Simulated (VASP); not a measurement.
**MgF2 (Sellaite): single point with PBE**

The system is MgF2 (Sellaite).

```
CELL_PARAMETERS angstrom
4.62500 0.00000 0.00000
0.00000 4.62500 0.00000
0.00000 0.00000 3.05200
ATOMIC_POSITIONS crystal
Mg 0.01014 0.00171 0.00997
Mg 0.49894 0.50052 0.48719
F 0.30712 0.30059 0.99893
F 0.19731 0.80182 0.51892
F 0.68845 0.70681 0.98942
F 0.80562 0.19800 0.49789
```

```json
{
 "Program": "VASP 6.6.1",
 "Task": "single point",
 "Functional": "PBE",
 "Potentials or basis": "VASP PAW PBE potentials, release 64 (Mg, F)",
 "Cutoff": "520 eV",
 "k mesh": "2 × 2 × 3",
 "Occupations": "gaussian, width 0.01 eV",
 "Spin": "no spin polarisation"
}
```

The pressure is 3.8 GPa. The largest force is 0.512 eV/Å. The band gap on the k mesh is 7.05 eV, direct.

Forces in eV/Å, atoms in the order of the input:
```
Mg  -0.497 -0.117 -0.048
Mg   0.262  0.045  0.235
F    0.007  0.078 -0.093
F   -0.030 -0.066 -0.294
F    0.200 -0.057  0.102
F    0.057  0.117  0.097
```

Stress tensor (GPa, compression positive):
```
 3.78  0.08 -0.19
 0.08  3.66  0.65
-0.19  0.65  4.08
```

Levels at points of the mesh, in eV from the valence-band top:
```tsv
k point	band 12	band 13	band 14	band 15	band 16	band 17	band 18	band 19	band 20	band 21
(0.00, 0.00, 0.00)	-1.22	-0.73	-0.38	-0.33	0.00	7.05	12.19	12.23	13.70	14.42
(0.50, 0.00, 0.00)	-1.36	-1.14	-0.87	-0.54	-0.30	9.40	9.52	13.45	13.58	15.39
(0.00, 0.50, 0.00)	-1.34	-0.99	-0.95	-0.41	-0.35	9.41	9.51	13.34	13.47	15.52
(0.50, 0.50, 0.00)	-1.15	-1.01	-0.99	-0.76	-0.76	11.11	11.15	11.17	11.42	17.36
```

Wall time 18 s on 1 thread of Intel(R) Xeon(R) Platinum 8488C (Sapphire Rapids), on a shared host, peak memory 0.16 GiB.

Caveat: the k mesh is coarse (spacing up to 0.69 Å⁻¹), so the values aren't converged.
